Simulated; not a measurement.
# Bi2Pt (P31m): equation of state with a fit in Python

Where is the equilibrium volume of Bi2Pt (P31m), and how stiff is it? The task is an equation of state with a fit, for Bi2Pt (P31m).

All numbers are computed with the Python package of the program. Level of theory: DFT PBEsol, plane waves, PAW.

### 1 The structure

Symmetry: P31m, No. 157, trigonal system. The conventional cell has a = 6.620 Å, b = 6.620 Å, c = 6.347 Å, α = 90.00°, β = 90.00°, γ = 120.00°. Bi (site symmetry 3m) is surrounded by 3 Pt at 2.74 Å. Bi (site symmetry 3) has 3 Pt at 2.81 Å in its first shell of neighbours. Bi (site symmetry m) has 3 Pt at 2.83 to 2.85 Å in its first shell of neighbours. Around Pt (site symmetry m) lie 6 Bi at 2.74 to 2.85 Å and 2 Pt at 3.05 Å.

No structure file is read: the coordinates are typed or built in the script.

### 2 Script

File bi2pt_eos.py:

```python
"""Energy against volume for Bi2Pt, with a fit."""

import warnings

import dft as az
from ase.eos import EquationOfState
from ase.units import GPa
import numpy as np

vectors0 = np.array([
    [6.619973, 0.0, 0.0],
    [-3.309986, 5.733064, 0.0],
    [0.0, 0.0, 6.347237],
])
sites = [
    ("Bi", (0.0, 0.0, 0.331195)),
    ("Bi", (2 / 3, 1 / 3, 0.212804)),
    ("Bi", (1 / 3, 2 / 3, 0.212804)),
    ("Bi", (0.612548, 0.0, 0.733928)),
    ("Bi", (0.0, 0.612548, 0.733928)),
    ("Bi", (0.387452, 0.387452, 0.733928)),
    ("Pt", (0.265708, 0.0, 0.999904)),
    ("Pt", (0.0, 0.265708, 0.999904)),
    ("Pt", (0.734292, 0.734292, 0.999904)),
]


def crystal_on(cell):
    crystal = az.Crystal(lattice=az.Lattice.of(cell))
    for symbol, position in sites:
        crystal = crystal.atom(symbol, position)
    return crystal

warnings.simplefilter("ignore", az.DeckWarning)

# uniform scaling of the cell
volumes, energies, pressures = [], [], []
for scale in np.linspace(0.94, 1.06, 7):
    cell = vectors0 * scale ** (1 / 3)
    calculation = (
        crystal_on(cell).calculation()
        .functional("PBEsol")
        .pseudopotentials("paw")
        .occupations(az.OccupationsMethod.FERMI_DIRAC, width=0.1)  # fractional filling near the Fermi level
        .scf(tolerance=1e-09, max_iterations=200, lower_state_search="off")
        .basis(500)
        .kpoints(5, 5, 5)
        .stress()
    )
    report = calculation.run().report
    volumes.append(abs(np.linalg.det(cell)) / len(sites))
    energies.append(report["free_energy_ev"] / len(sites))
    pressures.append(np.trace(report["stress_gpa"]) / 3)
    print(f"V = {volumes[-1]:8.4f} A^3/atom  F = {energies[-1]:.5f} eV/atom  P = {pressures[-1]:8.3f} GPa")

eos = EquationOfState(volumes, energies, eos="sj")
v0, e0, bulk = eos.fit()
print(f"V0 = {v0:.4f} A^3/atom, E0 = {e0:.5f} eV/atom, B = {bulk / GPa:.1f} GPa")
eos.plot("eos.png")
```

### 3 What the engine is handed

The package turns the script's settings into the engine's input (first run):

```yaml
crystal:
  lattice:
    - [6.484833590872082, 0.0, 0.0]
    - [-3.2424163056429864, 5.616029854777271, 0.0]
    - [0.0, 0.0, 6.217665193925434]
  atoms:
    - { symbol: Bi, position: [0.0, 0.0, 0.331195] }
    - { symbol: Bi, position: [0.6666666666666666, 0.3333333333333333, 0.212804] }
    - { symbol: Bi, position: [0.3333333333333333, 0.6666666666666666, 0.212804] }
    - { symbol: Bi, position: [0.612548, 0.0, 0.733928] }
    - { symbol: Bi, position: [0.0, 0.612548, 0.733928] }
    - { symbol: Bi, position: [0.387452, 0.387452, 0.733928] }
    - { symbol: Pt, position: [0.265708, 0.0, 0.999904] }
    - { symbol: Pt, position: [0.0, 0.265708, 0.999904] }
    - { symbol: Pt, position: [0.734292, 0.734292, 0.999904] }
basis:
  ecutwfc: 500.0
kpoints:
  mp_grid:
    grid: [5, 5, 5]
hamiltonian:
  xc: pbesol
  pseudopotentials:
    kind: paw
scf:
  max_iter: 200
  convergence:
    dr2_threshold: 1.0e-09
  lower_state_search: "off"
  occupations:
    method: fermi_dirac
    width: 0.1
output:
  stress: true
```

### 4 Launch

On the command line:

```sh
python bi2pt_eos.py
```

The log of the run:

```text
V =  25.1601 A^3/atom  F = -12289.49482 eV/atom  P =    4.427 GPa
V =  25.6955 A^3/atom  F = -12289.50559 eV/atom  P =    2.066 GPa
V =  26.2308 A^3/atom  F = -12289.50893 eV/atom  P =   -0.026 GPa
V =  26.7661 A^3/atom  F = -12289.50568 eV/atom  P =   -1.879 GPa
V =  27.3014 A^3/atom  F = -12289.49661 eV/atom  P =   -3.521 GPa
V =  27.8368 A^3/atom  F = -12289.48236 eV/atom  P =   -4.974 GPa
V =  28.3721 A^3/atom  F = -12289.46356 eV/atom  P =   -6.258 GPa
V0 = 26.2239 A^3/atom, E0 = -12289.50893 eV/atom, B = 96.6 GPa
```

Wall time 6.7 min (1 thread of Arm Neoverse V1, shared host); peak memory 0.74 GiB.

### 5 What changed from run to run

The engine's inputs for some of the other runs:

Run 4, against run 1:

```diff
@@ -3,3 +3,3 @@
-    - [6.484833590872082, 0.0, 0.0]
-    - [-3.2424163056429864, 5.616029854777271, 0.0]
-    - [0.0, 0.0, 6.217665193925434]
+    - [6.619973, 0.0, 0.0]
+    - [-3.309986, 5.733064, 0.0]
+    - [0.0, 0.0, 6.347237]
```

Run 6, against run 1:

```diff
@@ -3,3 +3,3 @@
-    - [6.484833590872082, 0.0, 0.0]
-    - [-3.2424163056429864, 5.616029854777271, 0.0]
-    - [0.0, 0.0, 6.217665193925434]
+    - [6.70708789798567, 0.0, 0.0]
+    - [-3.353543442413133, 5.8085077043029205, 0.0]
+    - [0.0, 0.0, 6.43076285482537]
```

Run 7, against run 1:

```diff
@@ -3,3 +3,3 @@
-    - [6.484833590872082, 0.0, 0.0]
-    - [-3.2424163056429864, 5.616029854777271, 0.0]
-    - [0.0, 0.0, 6.217665193925434]
+    - [6.749809354888867, 0.0, 0.0]
+    - [-3.374904167638022, 5.8455055661672, 0.0]
+    - [0.0, 0.0, 6.471724232152721]
```

### 6 What each run gave

The 7 runs, in the order started:

| run | volume (Å³/atom) | energy from run 3 (meV/atom) | pressure (GPa) | SCF cycles | CPU time (s) |
| --- | --- | --- | --- | --- | --- |
| 1 | 25.160 | 14.10 | 4.43 | 10 | 56 |
| 2 | 25.695 | 3.34 | 2.07 | 10 | 55 |
| 3 | 26.231 | 0.00 | -0.03 | 10 | 56 |
| 4 | 26.766 | 3.24 | -1.88 | 10 | 57 |
| 5 | 27.301 | 12.32 | -3.52 | 10 | 58 |
| 6 | 27.837 | 26.56 | -4.97 | 10 | 58 |
| 7 | 28.372 | 45.37 | -6.26 | 10 | 59 |

Energies are free energies F = E - TS of the smeared occupations. 

### 7 Results

| quantity | value |
| --- | --- |
| runs compared | 7 |
| range of energy | 45.37 meV/atom |
| lowest point, volume (Å³/atom) | 26.231 |
| equilibrium volume (fit) | 26.22 Å³/atom |
| bulk modulus (fit) | 97 GPa |

A third-order Birch-Murnaghan fit through the 7 points has its minimum at 26.22 Å³ an atom, 2.0 % below the typed cell, with a bulk modulus of 97 GPa and dB/dP = 4.9. From that minimum the energy rises by 14.1 meV an atom on the compressed side and 45.4 meV on the expanded side. Caveats:
- Shape and fractional positions are held along the curve, so the bulk modulus is an upper value where they are free to relax, by a factor of two or more in layered or hydrogen-bonded cells.
- The program warned that this SCF threshold is loose for forces or stresses.
- Pressure is positive in compression.
- Spin-orbit coupling, which matters for elements this heavy, is left out.
- This cell is a computed structure, which may not be the phase found in nature.
- The script silences the warnings on its input, which a real study should read.
